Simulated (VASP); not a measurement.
Set up this calculation in VASP 6.6.1, as the native input.

```
Task                   : chemical shielding
Functional             : PBE
Potentials or basis    : VASP PAW PBE potentials, release 64 (W_sv, O)
Cutoff                 : 520 eV
k mesh                 : 5 × 5 × 5
Occupations            : gaussian, width 0.02 eV
Spin                   : no spin polarisation
Further INCAR settings : ALGO = Normal; EDIFF = 1e-08
```

The structure of WO3 lies in POSCAR:

```
WO3
1.0
    3.8062047500      0.0000000000      0.0000000000
    0.0000000000      3.8062047500      0.0000000000
    0.0000000000      0.0000000000      3.8062047500
W O
1 3
Direct
    0.0000000000      0.0000000000      0.0000000000
    0.5000000000      0.0000000000      0.0000000000
    0.0000000000      0.5000000000      0.0000000000
    0.0000000000      0.0000000000      0.5000000000
```

The cell comes from a database or a generator and needn't be the stable form of this composition.

The input as run:

INCAR

```
PREC = Accurate
ENCUT = 520
EDIFF = 1E-8
ISMEAR = 0
SIGMA = 0.02
LREAL = F
LASPH = T
NELM = 100
ALGO = Normal
ISIF = 2
LWAVE = F
LCHARG = F
GGA = PE
LCHIMAG = T
DQ = 0.001
ICHIBARE = 1
LNMR_SYM_RED = T
```

KPOINTS

```
Automatic mesh
0
Gamma
  5 5 5
```

Potentials or basis: VASP PAW PBE potentials, release 64 (W_sv, O).

The run is started by

```bash
$ cat potpaw_PBE.64/W_sv/POTCAR potpaw_PBE.64/O/POTCAR > POTCAR
$ mpirun -np 1 vasp_std > vasp.out
```

Wall time 3 min on 1 thread of Intel(R) Xeon(R) Platinum 8259CL CPU @ 2.50GHz (Skylake/Cascade Lake) (shared host), peak memory 0.2 GiB.
